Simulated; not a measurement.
Runs of the program on HfS2. It takes space group P-3m1 (No. 164, trigonal). The conventional cell has a = 3.640 Å, b = 3.640 Å, c = 6.056 Å, α = 90.00°, β = 90.00°, γ = 120.00°. Hf (site symmetry -3m) is surrounded by 6 S at 2.54 Å. Around S (site symmetry 3m) lie 3 Hf at 2.54 Å. The cell is a database's computed one.

```csv
task,level,potentials or basis,U,cell,cutoff (eV),hubbard projectors,double counting,points for each segment of the path,gap on the mesh (eV),pressure (GPa),relaxed volume (Å³/atom)
relaxation of cell and atoms,PBE+U,built-in PAW,Hf d U = 3 eV,relaxed,420,ortho-atomic (the default),fll (the default),-,1.95,0.0,27.53
band structure,r2SCAN+U,built-in PAW,Hf d U = 3 eV,as given,500,ortho-atomic (the default),fll (the default),14,(a),(b),-
relaxation of cell and atoms,LDA+U,built-in PAW,Hf d U = 5 eV,relaxed,420,ortho-atomic (the default),fll (the default),-,1.65,0.0,22.28
relaxation of cell and atoms,BLYP+D4,built-in PAW,-,relaxed,420,-,-,-,0.98,0.0,22.31
```

Alike in all rows: no spin polarisation; k mesh 8 × 8 × 5; smearing fermi-dirac 0.05 eV.

Problem. Fill in the values left out.

Solution. (a) 2.04; (b) 3.7.

Caveats: spin-orbit coupling is left out, which moves the levels of the heavy elements; odd divisions of the mesh miss points on the zone boundary, where band edges often lie, so the gap on the mesh can be too wide (some runs); the plane-wave basis is chosen anew once the cell has moved, so the energies of steps on either side of that aren't comparable (some runs); the PAW data sets come from PBE, with cores solved anew for the run's functional, which leaves a small shift of forces and pressure (some runs); the volume moved by over 15 % (some runs); this functional lacks dispersion, which binds the layers, so the pressure and a relaxed spacing across them are unreliable, and here the layers came unbound (some runs).

A k mesh can miss the band edges, and the runs leave out spin-orbit coupling on Hf.

Wall-clock times with 3 atoms in the input: BLYP+D4 cell relaxation, 11 s; LDA+U cell relaxation, 13 s; r2SCAN+U band structure, 14 s; PBE+U cell relaxation, 28 s. They ran on 2 threads of Arm Neoverse V2. Launch command: `dft run input.yaml --threads 2 --pin off --max-ram 5120MiB --backend cpu --events-out ev --progress --plain --runs-dir out`. This isn't a like-for-like benchmark. The hosts were shared, so the times are rough. The program was a development build.
